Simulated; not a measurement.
# CuCl: stress in a strained cell

CuCl is deformed so: equal xy, yz and zx engineering shear strains of +2 %. What stress and forces result, by LAPW, PAW and all-electron datasets made for the crystal?

Computed with an electronic-structure code (DFT PBE, scalar-relativistic, unless a step's input says otherwise).

### 1 The system as given

It takes space group P6_3mc (No. 186, hexagonal). The conventional cell has a = 3.910 Å, b = 3.910 Å, c = 6.420 Å, α = 90.00°, β = 90.00°, γ = 120.00°. Cu (site symmetry 3m) has 4 Cl at 2.38 to 2.47 Å as nearest neighbours. Cl (site symmetry 3m) is surrounded by 4 Cu at 2.38 to 2.47 Å.

As a file:

```cif
data_structure
_symmetry_space_group_name_H-M 'P6_3mc'
_symmetry_Int_Tables_number 186
_cell_length_a 3.9100
_cell_length_b 3.9100
_cell_length_c 6.4200
_cell_angle_alpha 90.000
_cell_angle_beta 90.000
_cell_angle_gamma 120.000
_cell_volume 85.00
loop_
_atom_site_label
_atom_site_type_symbol
_atom_site_symmetry_multiplicity
_atom_site_Wyckoff_symbol
_atom_site_fract_x
_atom_site_fract_y
_atom_site_fract_z
_atom_site_occupancy
Cu1 Cu 2 b 0.33333 0.66667 0.00000 1
Cl1 Cl 2 b 0.33333 0.66667 0.38500 1
```

The file gives the conventional cell by its symmetry; the runs use the cell typed in the input.

Atoms are numbered in the order of the input: Cu1, Cu2, Cl3, Cl4.

### 2 The deformed structure

Space group P6_3mc before, P1 after.

### 3 Full-potential LAPW

input.yaml reads:

```yaml
crystal:
  lattice:
    - [3.9100002906, 0.0391000029, 0.0391000029]
    - [-1.9211385495, 3.366609579, 0.0143115944]
    - [0.0642, 0.0642, 6.42]
  atoms:
    - { symbol: Cu, position: [0.3333333333, 0.6666666667, 0.0] }
    - { symbol: Cu, position: [0.6666666667, 0.3333333333, 0.5] }
    - { symbol: Cl, position: [0.3333333333, 0.6666666667, 0.385] }
    - { symbol: Cl, position: [0.6666666667, 0.3333333333, 0.885] }
kpoints:
  mp_grid: { grid: [12, 12, 7] }
  band_path:
    path:
      - [0.0, 0.0, 0.0]
      - [0.0, -0.5, 0.0]
      - [0.0, 0.0, 0.5]
      - [0.0, 0.0, 0.0]
      - [-0.5, 0.0, 0.0]
      - [-0.5, 0.5, -0.5]
      - [0.0, 0.0, 0.0]
      - [-0.5, 0.0, -0.5]
      - [-0.5, 0.5, 0.0]
    npoints: 5
scf:
  occupations: { method: fermi_dirac, width: 0.03 }
hamiltonian:
  xc: pbe
  pseudopotentials: { kind: all_electron, lapw: { basis_error: 0.001 } }
output:
  forces: true
  stress: true
  eigenvalues: true
```

Started as:

```bash
$ dft run input.yaml --threads 1 --pin off --max-ram 6144MiB --backend cpu --events-out ev --progress --plain --runs-dir out
```

Output, shortened:

```text
LAPW: plane waves up to 8.623 Å⁻¹, error target 1.0e-3 eV per atom; small_component_spin mean_spin; Cl in spheres of 1.052 Å, 15 of its electrons in bands, Dirac shells []; Cu in spheres of 1.300 Å, 19 of its electrons in bands, Dirac shells []
[...]
Pseudopotentials: kind: all_electron
Pseudopotential: Cu, LAPW, valence charge 19, Koelling and Harmon's equation, gaussian nucleus
Pseudopotential: Cl, LAPW, valence charge 15, Koelling and Harmon's equation, gaussian nucleus
Functional definition: PBE
[...]
Crystal: 4 atoms, lattice volume = 84.975 Å³
Basis set: ecut = 283.26831257368144 eV, 929 PW (Γ), exchange–correlation at level 2
Bands: 41, of which v1, the nominal top of the filled ones, is band 34 counted from 1 (33 counted from 0)
Symmetry: 1 space group operations
Space group: P1 (ITA 1), of the structure as read, at distance tolerance 4.4e-5 Å
k-points: 506 of 1008 (time reversal used)
[...]
SCF iter   1: F=—  HF=-115186.504031 eV  |F-HF|=—  |Δ(HF+E_count)|=         —  Δρ=2.30e-2  dr2=7.07e-1  ethr=1.04e-3  ⟨swp⟩=2.0  Hψ=141249  notcnv=0
[...]
the basis was enlarged: its passes take 444.4 KiB over the memory plan, 1 of 1 planned eigensolver slots
[...]
SCF iter  11: F=-115186.106734 eV  HF=-115186.106734 eV  |F-HF|=9.55e-9  |Δ(HF+E_count)|=   2.75e-7  Δρ=2.94e-6  dr2=1.14e-8  ethr=2.44e-10  ⟨swp⟩=3.0  Hψ=67882  notcnv=0
[...]
NSCF: frozen V_eff on 41 k-points
SCF converged after 11 iterations
Free energy (F): -115186.106734 eV
[...]
E sigma→0 (E₀):  -115186.106733 eV
Entropy (-TS):   -0.000002 eV (-0.001 meV/atom)
Fermi energy:    7.085198 eV
[...]
--- Forces (eV/Å), atoms counted from 1 ---
  atom   1  Cu    -0.04443942    -0.01206955     0.04720789
  atom   2  Cu     0.01724285    -0.01455629     0.04466730
  atom   3  Cl    -0.03296496     0.01473178    -0.04254306
  atom   4  Cl     0.06016113     0.01189366    -0.04932934
[...]
--- Stress (GPa, compression-positive) ---
       -2.224399      -0.457985      -0.239815
       -0.457985      -2.232235      -0.239099
       -0.239815      -0.239099      -2.666334
  P = ⅓ Tr σ = -2.3743 GPa (-23.743 kbar)
--- Band table (eV; the first three rows and the last of 506) ---
[...]
```

Run time: 8.9 min. Hardware: 1 thread of Intel Xeon 6975P-C (Granite Rapids), shared host; peak memory 2.5 GiB.

Read from it: pressure -2.37 GPa; gap 0.43 eV, direct at Γ; largest force 0.079 eV/Å.

### 4 PAW with frozen cores

input.yaml reads:

```yaml
crystal:
  lattice:
    - [3.9100002906, 0.0391000029, 0.0391000029]
    - [-1.9211385495, 3.366609579, 0.0143115944]
    - [0.0642, 0.0642, 6.42]
  atoms:
    - { symbol: Cu, position: [0.3333333333, 0.6666666667, 0.0] }
    - { symbol: Cu, position: [0.6666666667, 0.3333333333, 0.5] }
    - { symbol: Cl, position: [0.3333333333, 0.6666666667, 0.385] }
    - { symbol: Cl, position: [0.6666666667, 0.3333333333, 0.885] }
kpoints:
  mp_grid: { grid: [12, 12, 7] }
scf:
  occupations: { method: fermi_dirac, width: 0.03 }
hamiltonian:
  xc: pbe
  pseudopotentials: { kind: paw }
output:
  forces: true
  stress: true
  eigenvalues: true
  efg: { contact_densities: true }
```

Started as:

```bash
$ dft run input.yaml --threads 1 --pin off --max-ram 6144MiB --backend cpu --events-out ev --progress --plain --runs-dir out
```

Output, shortened:

```text
[...]
Pseudopotentials: kind: paw
Pseudopotential: Cu, paw, valence charge 19, recommended cutoff 420 eV (normal)
Pseudopotential: Cl, paw, valence charge 7, recommended cutoff 420 eV (normal)
[... 1 set-up line as earlier in the session ...]
[...]
Crystal: 4 atoms, lattice volume = 84.975 Å³
Basis set: ecut = 420 eV, 1689 PW (Γ), exchange–correlation on 54×54×90 points (8 copies of the dense FFT grid, shifted against one another)
Bands: 32, of which v1, the nominal top of the filled ones, is band 26 counted from 1 (25 counted from 0)
[... 2 set-up lines as earlier in the session ...]
k-points: 506 of 1008 (time reversal used)
[...]
SCF iter   1: F=—  HF=-15410.802536 eV  |F-HF|=—  |Δ(HF+E_count)|=         —  Δρ=1.52e-3  dr2=1.19e-3  ethr=1.77e-3  ⟨swp⟩=6.5  Hψ=69517  notcnv=0  defer=13
[...]
--- Stress (GPa, compression-positive) ---
       -2.253720      -0.459800      -0.241028
       -0.459800      -2.261678      -0.240317
       -0.241027      -0.240317      -2.694520
  P = ⅓ Tr σ = -2.4033 GPa (-24.033 kbar)
--- PAW observables at the nuclei: V_zz in 10²¹ V/m², potentials from the cell's mean, atoms counted from 1 ---
  atom   1  Cu V_zz =    +0.978590   η = 0.7430   by run symmetry: allowed
            electrostatic potential = -3753.475750 V   contact ρ = 147533.522891 e/Å³
  atom   2  Cu V_zz =    +0.977274   η = 0.3954   by run symmetry: allowed
            electrostatic potential = -3753.478504 V   contact ρ = 147533.480256 e/Å³
  atom   3  Cl V_zz =    -1.210819   η = 0.7085   by run symmetry: allowed
            electrostatic potential = -1773.796231 V   contact ρ = 24095.042786 e/Å³
  atom   4  Cl V_zz =    -1.096443   η = 0.2900   by run symmetry: allowed
            electrostatic potential = -1773.795582 V   contact ρ = 24095.037343 e/Å³
--- Band table (eV; the first three rows and the last of 506) ---
[...]
```

It took 54 s on 1 thread of Intel Xeon 6975P-C (Granite Rapids), shared host; peak memory 1.2 GiB.

This run gives: pressure -2.40 GPa; gap on the k mesh 0.43 eV; largest force 0.079 eV/Å; Vzz Cu1 0.98 (η = 0.74), Cu2 0.98 (η = 0.40), Cl3 -1.21 (η = 0.71), Cl4 -1.10 (η = 0.29) (10²¹ V/m²).

### 5 Datasets made for this crystal

Edit input.yaml of step 4 so:

```diff
@@ -16,3 +16,3 @@
   xc: pbe
-  pseudopotentials: { kind: paw }
+  pseudopotentials: { kind: all_electron, datasets: crystal }
 output:
```

Started as:

```bash
$ dft run input.yaml --threads 1 --pin off --max-ram 6144MiB --backend cpu --events-out ev --progress --plain --runs-dir out
```

Output:

```text
hamiltonian.pseudopotentials.datasets: crystal makes datasets for this crystal and solves the spheres of its atoms anew in each pass: cutoff 300.0 eV, the density's 1200.0 eV; for an error of 0.50 meV an atom under PBE, 2.0 meV for the cell; an energy difference from a run of another recipe may be off by several times the error for the cell, under r2SCAN by more, where some 0.1 meV an atom stays at smaller errors; Cl in spheres of 1.090 Å, 7 of its electrons in bands; Cu in spheres of 1.254 Å, 11 of its electrons in bands, 8 on its site; only band paths and densities of states list, in semicore columns, the levels of the semicore shells that are solved separately: 3s of Cu, 3p of Cu
Engine: dft
[... 1 set-up line as earlier in the session ...]
Pseudopotential: Cu, paw, valence charge 19, recommended cutoff 300 eV (normal), Koelling and Harmon's equation, gaussian nucleus
Pseudopotential: Cl, paw, valence charge 7, recommended cutoff 300 eV (normal), Koelling and Harmon's equation, gaussian nucleus
[... 1 set-up line as earlier in the session ...]
  parameter kappa = 0.804
  parameter beta = 0.06672455060314922
  exchange = pbe_x(kappa = kappa, mu = beta*pi^2/3)
  correlation = pbe_c(beta = beta)
Crystal: 4 atoms, lattice volume = 84.975 Å³
Basis set: ecut = 300 eV, 1017 PW (Γ), exchange–correlation on 48×48×80 points (8 copies of the dense FFT grid, shifted against one another)
Bands: 22, of which v1, the nominal top of the filled ones, is band 18 counted from 1 (17 counted from 0)
[... 2 set-up lines as earlier in the session ...]
k-points: 506 of 1008 (time reversal used)
Non-local potential: Cu, projectors of the file, l = 0: 1, l = 1: 1, l = 2: 2
Non-local potential: Cl, projectors of the file, l = 0: 1, l = 1: 1, l = 2: 2
PAW form: soft (Blöchl's): semilocal exchange-correlation on the pseudo side does not see the compensation charge
PAW one-centre angular grid: Cu, 590 points (default); XC on its mesh's 1895 points in the sphere
PAW one-centre angular grid: Cl, 110 points (default); XC on its mesh's 1903 points in the sphere
Initial density: superposition of atomic densities (neutral atoms: chi_scale 0, normalization atom)
Initial wavefunctions: pseudopotential atomic-orbital guess
Functional: x = pbe(κ = 0.804, μ = 0.2195149727645171), c = pbe(β = 0.06672455060314922)
iter 1 solved again at ethr=4.17e-3 eV; its pass at ethr=1.00e-1 eV (dr2=1.50e0 eV) is discarded
SCF iter   1: F=—  HF=-115186.453709 eV  |F-HF|=—  |Δ(HF+E_count)|=         —  Δρ=3.52e-2  dr2=1.44e0  ethr=4.17e-3  ⟨swp⟩=3.7  Hψ=59322  notcnv=0
preconditioner: auto → Kerker (q_TF=auto, 2.364 Å⁻¹)  [metal: Δε(μ)=0.049 eV  Ē_g=8.163 eV  σ=0.030 eV  W_gap=0.36  n_scr=22 (ndim 8)  ℏωp=24.2 eV  f_vac=0.039  D(μ)=0.16/eV (n_scr^D=0)]
SCF iter   2: F=—  HF=-115186.249360 eV  |F-HF|=—  |Δ(HF+E_count)|=   2.04e-1  Δρ=1.58e-2  dr2=1.78e-1  ethr=4.00e-3  ⟨swp⟩=3.0  Hψ=29117  notcnv=0  defer=2
preconditioner: auto → Resta (q_TF=auto, 2.364 Å⁻¹)  ε∞=9.0  [insulator: Δε(μ)=0.578 eV  Ē_g=8.551 eV  σ=0.030 eV  W_gap=1.00  n_scr=22 (ndim 8)  ℏωp=24.2 eV  f_vac=0.044  D(μ)=0.00/eV (n_scr^D=0)  ε∞_Penn≈9.0]
SCF iter   3: F=—  HF=-115186.145223 eV  |F-HF|=—  |Δ(HF+E_count)|=   1.04e-1  Δρ=1.42e-2  dr2=2.07e-1  ethr=4.95e-4  ⟨swp⟩=4.0  Hψ=31232  notcnv=0  defer=5
iter 4 solved again at ethr=3.35e-5 eV; its pass at ethr=4.95e-4 eV (dr2=1.21e-2 eV) is discarded
SCF iter   4: F=—  HF=-115186.100958 eV  |F-HF|=—  |Δ(HF+E_count)|=   4.43e-2  Δρ=4.01e-3  dr2=1.19e-2  ethr=3.35e-5  ⟨swp⟩=2.1  Hψ=52621  notcnv=0  defer=29
SCF iter   5: F=—  HF=-115186.104434 eV  |F-HF|=—  |Δ(HF+E_count)|=   3.48e-3  Δρ=2.95e-3  dr2=5.86e-3  ethr=3.32e-5  ⟨swp⟩=3.1  Hψ=23091  notcnv=0  defer=15
SCF iter   6: F=—  HF=-115186.107849 eV  |F-HF|=—  |Δ(HF+E_count)|=   3.41e-3  Δρ=1.24e-3  dr2=1.50e-3  ethr=1.63e-5  ⟨swp⟩=2.7  Hψ=22750  notcnv=0  defer=74
SCF iter   7: F=—  HF=-115186.108007 eV  |F-HF|=—  |Δ(HF+E_count)|=   1.57e-4  Δρ=2.29e-4  dr2=7.56e-5  ethr=4.17e-6  ⟨swp⟩=3.0  Hψ=28770  notcnv=0  defer=6
SCF iter   8: F=—  HF=-115186.108176 eV  |F-HF|=—  |Δ(HF+E_count)|=   1.69e-4  Δρ=4.66e-4  dr2=1.69e-4  ethr=2.10e-7  ⟨swp⟩=4.0  Hψ=33262  notcnv=0  defer=2
SCF iter   9: F=—  HF=-115186.108470 eV  |F-HF|=—  |Δ(HF+E_count)|=   2.94e-4  Δρ=9.02e-4  dr2=6.59e-4  ethr=2.10e-7  ⟨swp⟩=4.7  Hψ=34386  notcnv=0  defer=1  recentre
SCF iter  10: F=—  HF=-115186.108109 eV  |F-HF|=—  |Δ(HF+E_count)|=   3.61e-4  Δρ=8.16e-5  dr2=4.93e-6  ethr=2.10e-7  ⟨swp⟩=4.0  Hψ=33436  notcnv=0
SCF iter  11: F=—  HF=-115186.108119 eV  |F-HF|=—  |Δ(HF+E_count)|=   1.02e-5  Δρ=1.57e-5  dr2=2.01e-7  ethr=1.37e-8  ⟨swp⟩=3.0  Hψ=26824  notcnv=0
SCF iter  12: F=—  HF=-115186.108120 eV  |F-HF|=—  |Δ(HF+E_count)|=   4.15e-7  Δρ=2.31e-5  dr2=4.46e-7  ethr=5.59e-10  ⟨swp⟩=3.2  Hψ=26482  notcnv=0
SCF iter  13: F=-115186.108120 eV  HF=-115186.108120 eV  |F-HF|=3.45e-9  |Δ(HF+E_count)|=   1.10e-7  Δρ=2.69e-6  dr2=6.92e-9  ethr=5.59e-10  ⟨swp⟩=4.0  Hψ=28693  notcnv=0
SCF 1 converged in 13 iterations: F = -115186.108121 eV  dr2 = 6.92e-9
  Residual-converged pass: ⟨swp⟩=4.0  Hψ=28671  notcnv=0  max |occ|·‖R‖ = 6.6e-6 eV (tolerance 6.7e-6 eV)  dr2=6.78e-9  dr2_onsite=4.22e-9  max |Δocc| = 2.2e-11
SCF converged after 13 iterations
Free energy (F): -115186.108121 eV
Harris-Foulkes:  -115186.108121 eV  (|F-HF|=3.45e-9)
Internal energy: -115186.108119 eV  (E = F + TS)
E sigma→0 (E₀):  -115186.108120 eV
Entropy (-TS):   -0.000002 eV (-0.001 meV/atom)
Past the cutoff: the bands carry plane waves up to 1.75 times it, of which those up to 1.5 times it add -0.000203 eV an atom, each by itself; the spheres take 0.000239 eV an atom off the energy for waves past 1.75 times it
By the cutoff:   a pressure is off by up to 0.006 GPa (1.2 times the spheres' own share and the shells' term, over an atom's volume, and 0.004 GPa: a bound that held against runs at twice the plane waves)
Past the cutoffs: a stress includes 0.0011 GPa for waves and charges beyond them, in addition to the slope of what the spheres take
In the spheres:  the bands' charges fall short by 4.1e-8 e at most (sound up to 1e-3), those of shells solved beside the bands by 3.7e-8 e (sound up to 5e-4)
Fermi energy:    7.085183 eV
--- Per-component energies (eV) ---
  The terms above E_closure are by the made datasets' own strengths, without shells solved beside the bands.
--- Forces (eV/Å), atoms counted from 1 ---
  atom   1  Cu    -0.04443644    -0.01206710     0.04724143
  atom   2  Cu     0.01724062    -0.01455124     0.04469893
  atom   3  Cl    -0.03296039     0.01472661    -0.04256920
  atom   4  Cl     0.06015449     0.01189051    -0.04936135
  max |Σ_I F_I| component: 9.81e-6 eV/Å
--- Stress (GPa, compression-positive) ---
       -2.225931      -0.457951      -0.239809
       -0.457951      -2.233728      -0.239080
       -0.239809      -0.239080      -2.668162
  P = ⅓ Tr σ = -2.3759 GPa (-23.759 kbar)
  It holds what live shells' own plane waves past their cutoff add
--- PAW observables at the nuclei: V_zz in 10²¹ V/m², potentials from the cell's mean, atoms counted from 1 ---
  atom   1  Cu V_zz =    +0.965032   η = 0.7443   by run symmetry: allowed
            electrostatic potential = -3753.379593 V   contact ρ = 147605.190133 e/Å³
  atom   2  Cu V_zz =    +0.963686   η = 0.3944   by run symmetry: allowed
            electrostatic potential = -3753.380771 V   contact ρ = 147605.148198 e/Å³
  atom   3  Cl V_zz =    -1.200206   η = 0.7067   by run symmetry: allowed
            electrostatic potential = -1773.798200 V   contact ρ = 24119.870196 e/Å³
  atom   4  Cl V_zz =    -1.087575   η = 0.2867   by run symmetry: allowed
            electrostatic potential = -1773.797372 V   contact ρ = 24119.864904 e/Å³
--- Band table (eV; the first three rows and the last of 506) ---
  k-point 0: bands = ["-9.9125", "-9.5481", "0.6405", "2.0237", "2.0378", "2.0972", "2.1097", "2.2857", "5.4234", "5.4368", "5.6025", "5.6068", "5.6740", "6.3964", "6.4237", "6.6070", "6.8102", "6.8433", "7.2727", "9.3459"]
  k-point 1: bands = ["-9.8954", "-9.5673", "0.7041", "2.0241", "2.0380", "2.0948", "2.1077", "2.1757", "5.4344", "5.4472", "5.5970", "5.6013", "5.7155", "6.4138", "6.4412", "6.5011", "6.7894", "6.8202", "7.5170", "9.3327"]
  k-point 2: bands = ["-9.8471", "-9.6202", "0.8884", "1.8834", "2.0310", "2.0422", "2.0902", "2.1031", "5.4643", "5.4755", "5.5788", "5.5840", "5.8298", "6.3315", "6.4657", "6.4936", "6.7272", "6.7567", "8.0345", "9.2606"]
  k-point 505: bands = ["-9.4803", "-9.4547", "0.5381", "0.6001", "1.9702", "2.0168", "2.0386", "2.1417", "5.5099", "5.5433", "5.5829", "5.5985", "5.6083", "5.6161", "5.9622", "6.0275", "6.0723", "6.1385", "9.9195", "10.2194"]
```

Wall time 4.1 min (1 thread of Intel Xeon 6975P-C (Granite Rapids), shared host); peak memory 3.6 GiB.

Result: pressure -2.38 GPa; gap on the k mesh 0.43 eV; largest force 0.079 eV/Å; Vzz Cu1 0.97 (η = 0.74), Cu2 0.96 (η = 0.39), Cl3 -1.20 (η = 0.71), Cl4 -1.09 (η = 0.29) (10²¹ V/m²).

### 6 Stress and forces compared

Stress (GPa, compression positive):

| method | xx | yy | zz | yz | xz | xy |
| --- | --- | --- | --- | --- | --- | --- |
| LAPW | -2.22 | -2.23 | -2.67 | -0.24 | -0.24 | -0.46 |
| PAW | -2.25 | -2.26 | -2.69 | -0.24 | -0.24 | -0.46 |
| crystal datasets | -2.23 | -2.23 | -2.67 | -0.24 | -0.24 | -0.46 |

Forces (eV/Å):

| atom | LAPW x | LAPW y | LAPW z | PAW x | PAW y | PAW z | crystal datasets x | crystal datasets y | crystal datasets z |
| --- | --- | --- | --- | --- | --- | --- | --- | --- | --- |
| Cu1 | -0.044 | -0.012 | 0.047 | -0.045 | -0.012 | 0.047 | -0.044 | -0.012 | 0.047 |
| Cu2 | 0.017 | -0.015 | 0.045 | 0.017 | -0.015 | 0.044 | 0.017 | -0.015 | 0.045 |
| Cl3 | -0.033 | 0.015 | -0.043 | -0.033 | 0.015 | -0.042 | -0.033 | 0.015 | -0.043 |
| Cl4 | 0.060 | 0.012 | -0.049 | 0.060 | 0.012 | -0.049 | 0.060 | 0.012 | -0.049 |

```
          method  pressure (GPa)  gap on the k mesh (eV)  largest force (eV/Å)  Vzz Cu1 (10²¹ V/m²)  Vzz Cu2 (10²¹ V/m²)  Vzz Cl3 (10²¹ V/m²)  SCF cycles, all passes
            LAPW           -2.37                    0.43                 0.079                    –                    –                    –                      11
             PAW           -2.40                    0.43                 0.079                 0.98                 0.98                -1.21                       7
crystal datasets           -2.38                    0.43                 0.079                 0.97                 0.96                -1.20                      13
```

### 7 Results

```
                                 quantity                                              value
                                 pressure  LAPW -2.37, PAW -2.40, crystal datasets -2.38 GPa
largest shear or deviatoric stress (LAPW)                                           0.46 GPa
```

In words: The largest part of the stress beyond the pressure is 0.46 GPa in size, in the xy component; the atoms are carried along and not relaxed. No run of the undeformed cell stands beside it, so the pressure holds what the given cell had before the change. PAW: stress within 0.03 GPa of LAPW, forces within 1 meV/Å. Crystal datasets: stress within 0.01 GPa of LAPW, forces within 1 meV/Å.
